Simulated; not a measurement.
The system is V.

```
V
1.0
    -0.07565    2.04813    1.85486
     1.90213    0.02634    1.75288
     1.88239    1.92639    0.04608
V
1
Direct
  0.00000 0.00000 0.00000
```

This isn't the form of V at room conditions, which is bcc.

The cell isn't the ideal one: cell sheared at random, sigma 0.06, atoms nudged by 0.01 Å.

Base run:

- Program: an electronic-structure code
- Functional: PBE
- Potentials or basis: built-in PAW
- Cutoff: 420 eV (not typed: the program's choice for these potentials)
- k mesh: 10 × 10 × 10
- Occupations: fermi-dirac, width 0.05 eV
- Spin: collinear spin, ferromagnetic start
- Starting moments: [2.5] μB
- Fixed moment: 2.5 μB

Its results: pressure 30.4 GPa; site moments V +1.97 μB.

**Question.** The run is repeated on the same cell with these changes: fixed moment from 2.5 μB to 1.5 μB; moments at the start from [2.5] to [1.5]. What comes out?

**Answer.** Pressure 12.7 GPa; site moments V +1.19 μB.

Caveats: the total moment is fixed, so each spin has its own Fermi level; the thresholds are loose for stress; the pressure on the cell as given is tens of GPa (some runs).

Two timed runs behind this (PBE single point) took 10 s of wall time each, on 2 threads of Arm Neoverse V1. Launch command: `dft run input.yaml --threads 2 --pin off --max-ram 5632MiB --backend cpu --events-out ev --progress --plain --runs-dir out`. The hosts were shared, and the program was a development build.
